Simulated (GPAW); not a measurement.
Runs of GPAW 26.7.0 on Ir. It takes space group Fm-3m (No. 225, cubic). Conventional cell: a = 3.831 Å, b = 3.831 Å, c = 3.831 Å, α = 90.00°, β = 90.00°, γ = 90.00°. Ir (site symmetry m-3m) has 12 Ir at 2.71 Å as nearest neighbours. 

```tsv
task	level	potentials or basis	spin	cell	k mesh	smearing	optimizer	fmax	max steps	convergence	eigensolver	gap on the mesh (eV)	pressure (GPa)	relaxed volume (Å³/atom)
single point	PBE	GPAW PAW data sets (gpaw-data 1.2.1), pw	off	as given	12 × 12 × 12	gaussian 0.027 eV	-	-	-	-	-	none	9.8	-
relaxation of cell and atoms	revPBE+D3(BJ)	the program's PAW data sets (release 1.2.1) made for this functional, pw	off	relaxed	12 × 12 × 12	fermi-dirac 0.05 eV	BFGS	0.05 eV/Å	100	density=1e-05 forces=0.0001	-	none	0.0	13.94
band structure	BLYP	PAW data sets generated in the run's folder for this functional, pw	off	as given	12 × 12 × 12	fermi-dirac 0.05 eV	-	-	-	-	davidson	-	(b)	-
band structure	PBEsol	PAW data sets generated in the run's folder for this functional, pw	SOC, no magnetisation	as given	9 × 9 × 9	fermi-dirac 0.05 eV	-	-	-	-	-	-	-2.1	-
single point	PBE	GPAW PAW data sets (gpaw-data 1.2.1), pw	off	as given	12 × 12 × 12	gaussian 0.011 eV	-	-	-	-	-	none	9.8	-
relaxation of cell and atoms	LDA	the program's PAW data sets (release 1.2.1) made for this functional, pw	off	relaxed	12 × 12 × 12	fermi-dirac 0.05 eV	BFGS	0.02 eV/Å	40	density=1e-05 forces=0.0001	-	none	-0.1	(a)
relaxation of cell and atoms	revPBE+D4	the program's PAW data sets (release 1.2.1) made for this functional, pw	off	relaxed	12 × 12 × 12	fermi-dirac 0.05 eV	BFGS	0.01 eV/Å	40	density=1e-05 forces=0.0001	-	none	0.0	13.95
relaxation of cell and atoms	RPBE	the program's PAW data sets (release 1.2.1) made for this functional, pw	off	relaxed	12 × 12 × 12	fermi-dirac 0.05 eV	FIRE	0.02 eV/Å	40	density=1e-05 forces=0.0001	-	none	0.0	14.63
```

Alike in all rows: cutoff (eV) 600.

Problem. Estimate the missing entries.

Solution. (a) 13.74; (b) 26.1.

Caveats: the real-space grid changes only in steps as the cell moves (some runs); pairwise dispersion overbinds metals, which lowers pressure and volume (some runs); so large a pressure means that the cell lies far from this level's equilibrium, or that cutoff or potentials fall short (some runs); spin-orbit coupling is left out, which moves the levels of the heavy elements (some runs); spin-orbit coupling was added after a scalar SCF, so levels and gaps hold it while energy, forces, pressure and moments don't (some runs); this program's spin-orbit splittings come out too wide for heavy elements (some runs).

A k mesh can miss the band edges, and rows without SOC leave out spin-orbit coupling on Ir.

A gap of «none» marks a metal or a gap under the smearing width.

Wall time of the runs: PBE single point (2 runs), 8.8 to 9.6 s each; BLYP band structure, 15 s; PBEsol band structure, 16 s; LDA cell relaxation, 21 s; revPBE+D3(BJ) cell relaxation, 23 s; revPBE+D4 cell relaxation, 24 s; RPBE cell relaxation, 84 s. They ran on one thread of Intel Xeon Platinum 8488C (Sapphire Rapids). The times give a sense of scale, and aren't a controlled comparison. The hosts were shared, so the times are rough.
